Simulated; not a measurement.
Single run: Nb$_{5}$Te$_{4}$

The command:

```bash
dft run input.yaml --threads 1 --pin off --max-ram 2560MiB --backend cpu --events-out ev --progress --plain --runs-dir out
```

input.yaml:

```yaml
crystal:
  lattice:
    - [-5.07413875, 5.07413875, 1.84466344]
    - [5.07413875, -5.07413875, 1.84466344]
    - [5.07413875, 5.07413875, -1.84466344]
  atoms:
    - { symbol: Nb, position: [0.0, 0.0, 0.0] }
    - { symbol: Nb, position: [0.38, 0.31, 0.69] }
    - { symbol: Nb, position: [0.31, 0.62, 0.93] }
    - { symbol: Nb, position: [0.62, 0.69, 0.31] }
    - { symbol: Nb, position: [0.69, 0.38, 0.07] }
    - { symbol: Te, position: [0.28, 0.06, 0.34] }
    - { symbol: Te, position: [0.06, 0.72, 0.78] }
    - { symbol: Te, position: [0.72, 0.94, 0.66] }
    - { symbol: Te, position: [0.94, 0.28, 0.22] }
  symmetry: { tolerance: 0.0003 }
kpoints:
  mp_grid: { grid: [5, 5, 5], shift: [0, 0, 0] }
magnetization:
  spin_polarized: false
scf:
  occupations: { method: gaussian, width: 0.2888 }
  max_iter: 50
hamiltonian:
  pseudopotentials: { kind: paw }
  xc: r2scan
basis:
  ecutwfc: 500
output:
  forces: true
  stress: true
  eigenvalues: true
total_charge: 10
```

Origin of the cell: a database entry, scaled a little.

Output (shortened):

```
SCF iter   1: F=—  HF=-50977.362096 eV  Δρ=1.62e-1  dr2=7.96e1  dr2_τ=1.32e0
SCF iter   2: F=—  HF=-50957.676579 eV  Δρ=8.05e-2  dr2=1.93e1  dr2_τ=2.04e0  defer=58
SCF iter   3: F=—  HF=-50951.807623 eV  Δρ=2.09e-2  dr2=1.48e0  dr2_τ=9.33e-2  defer=62
SCF iter   4: F=—  HF=-50951.486676 eV  Δρ=5.00e-3  dr2=6.12e-2  dr2_τ=4.97e-3  defer=59
[… 3 lines left out …]
SCF iter   8: F=—  HF=-50951.507644 eV  Δρ=5.60e-5  dr2=1.08e-5  dr2_τ=5.21e-7  defer=59
SCF iter   9: F=—  HF=-50951.507644 eV  Δρ=2.06e-5  dr2=1.93e-6  dr2_τ=4.45e-8  defer=59
SCF iter  10: F=—  HF=-50951.507644 eV  Δρ=6.79e-6  dr2=1.10e-7  dr2_τ=1.67e-8  defer=59
SCF iter  11: F=-50951.507644 eV  HF=-50951.507644 eV  Δρ=1.82e-6  dr2=8.70e-9  dr2_τ=2.03e-10
SCF 1 converged in 11 iterations: F = -50951.507644 eV  dr2 = 8.70e-9
SCF converged after 11 iterations
Free energy (F): -50951.507644 eV
Harris-Foulkes:  -50951.507644 eV  (|F-HF|=2.33e-10)
Internal energy: -50951.140631 eV  (E = F + TS)
E sigma→0 (E₀):  -50951.324138 eV
Entropy (-TS):   -0.367013 eV (-40.779 meV/atom)
[… 24 lines left out …]
  atom   5  Nb    -0.394207     0.329559     0.000000
  atom   6  Te    -0.638541     2.288073     0.000000
  atom   7  Te    -2.288073    -0.638541     0.000000
  atom   8  Te     0.638541    -2.288073    -0.000000
  atom   9  Te     2.288073     0.638541     0.000000
  max |Σ_I F_I| component: 8.88e-16 eV/Å
--- Stress (GPa, compression-positive) ---
       39.282969       0.000000       0.000000
       -0.000000      39.282969       0.000000
        0.000000       0.000000      33.952311
  P = ⅓ Tr σ = 37.5061 GPa (375.061 kbar)
```

Task: What is wrong with this input?

Result: It holds a charge that the system can't hold: `total_charge` typed as 10. The run converged. Its numbers aren't properties of the system.

It ran for 43 s on 1 thread of AMD EPYC 7R13 Processor (Zen 3), on a shared host, peak memory 1 GiB, from the program's own first density.
